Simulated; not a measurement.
**Regular-solution view of (Rh,Ir) in the structure of Rh**

These are results of an electronic-structure code, DFT PBE, scalar-relativistic, plane waves, PAW, not measurements. Settings: 420 eV cutoff, 8×9×9 k-mesh, Gaussian smearing of 0.10 eV, no spin polarisation.

Starting point, cell and atoms relaxed:

```
Rh
1.0
     0.00000    0.00000   -4.39039
    -4.08517   -2.35857    0.00000
     0.00000    4.71714    0.00000
Rh
6
Direct
  0.25000 0.33333 0.33333
  0.25000 0.66667 0.00000
  0.25000 0.00000 0.66667
  0.75000 0.66667 0.66667
  0.75000 0.00000 0.33333
  0.75000 0.33333 0.00000
```

Ir takes some of the 6 Rh sites (atoms counted from 1 above); cell and atoms relax within the symmetry of each ordered start. Mixing energies are taken at zero smearing, per mixed site, over the two end members in this structure (P6_3/mmc (194); 14.10 and 14.56 Å³/atom), which needn't be the usual structure of either.

Spin–orbit coupling is left out, which can shift energies with elements as heavy as these.

The lowest cell of each fraction:

```tsv
x(Ir)	sites with Ir	ΔH (meV/site)
0.167	5	-17.0
0.333	3 4	-27.3
0.500	2 3 4	-30.5
0.833	1 2 3 4 6	-16.3
```

Read these as a regular solution, ΔH = Ω x(1 − x). What Ω does each fraction give, and does one Ω describe them?

```json
{"x(Ir)": "0.167", "x(1 − x)": "0.1389", "Ω (meV)": "-122", "ideal entropy (k_B/site)": "0.451"}
{"x(Ir)": "0.333", "x(1 − x)": "0.2222", "Ω (meV)": "-123", "ideal entropy (k_B/site)": "0.637"}
{"x(Ir)": "0.500", "x(1 − x)": "0.2500", "Ω (meV)": "-122", "ideal entropy (k_B/site)": "0.693"}
{"x(Ir)": "0.833", "x(1 − x)": "0.1389", "Ω (meV)": "-117", "ideal entropy (k_B/site)": "0.451"}
```

A least-squares fit gives Ω = -122 meV. The values lie close, so the parabola is a fair summary.

What does that say about mixing at finite temperature?

ΔH < 0 at all fractions computed: these ordered cells lie below the end members, which points to ordering rather than separation on cooling, though a random alloy needn't have ΔH < 0. The scale |Ω|/2k_B = 710 K shows how far up ordering could reach in mean field, but these are already ordered cells, so a random alloy would lie higher. The estimate takes small ordered cells for a random alloy and leaves out vibrations, short-range order, melting and other structures, so it gives a scale, not a phase diagram.

Cost: 7 runs of about 13 core-minutes in all, on Intel Xeon Platinum 8488C (Sapphire Rapids) (shared hosts).